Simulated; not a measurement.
## What hybrid functionals make of CaSi3Ir

Space group I4mm (No. 107). a = 4.187 Å, b = 4.187 Å, c = 9.894 Å, α = 90.00°, β = 90.00°, γ = 90.00°
| atom | site | symmetry | x | y | z |
| --- | --- | --- | --- | --- | --- |
| Ca | 2a | 4mm | 0.5000 | 0.5000 | 0.4994 |
| Ir | 2a | 4mm | 0.5000 | 0.5000 | 0.1468 |
| Si | 2a | 4mm | 0.0000 | 0.0000 | 0.4091 |
| Si | 4b | 2mm. | 0.5000 | 0.0000 | 0.2594 |

All runs: unnamed code, plane waves and PAW, scalar-relativistic (no spin–orbit coupling), 6×6×6 k-mesh, Gaussian smearing of 0.05 eV, no spin polarisation. Semilocal reference PBE: gap zero (metallic on this mesh), pressure 1.7 GPa. The hybrids carry no U.

(1) How do gap and pressure depend on the exact exchange?

## Answers

(1) 
| functional | gap | pressure (GPa) | stress xx / yy / zz (GPa) | cutoff (eV) | core-seconds |
| --- | --- | --- | --- | --- | --- |
| PBE0-type hybrid with an exact-exchange fraction of 0.1 | zero (metallic on this mesh) | 0.5 | 0.0 / 0.0 / 1.4 | 420 | 710 |
| LC-wPBE | zero (metallic on this mesh) | -5.0 | -6.4 / -6.4 / -2.3 | 420 | 630 |
| PBE0-type hybrid with an exact-exchange fraction of 0.3 | zero (metallic on this mesh) | -1.8 | -2.3 / -2.3 / -0.8 | 420 | 340 |

On shared hosts the hybrid runs at the reference's cutoff took roughly 31 to 66 times the core time of the semilocal one on the same mesh, with some more bands.

Caveats: core times come from shared hosts and scatter; exact exchange suits metals badly: it thins the states at the Fermi level; filled bands differ between k-points; gaps are read on a coarse mesh; stress loosely converged; the mesh of this hybrid run is coarse for a metal; the structure was taken from the Materials Project database, whose cells are computed, and wasn't matched to a measured crystal.

Hardware used for the timed runs behind this: 4 threads of Arm Neoverse V1. The machines were shared, and the program was a development build.
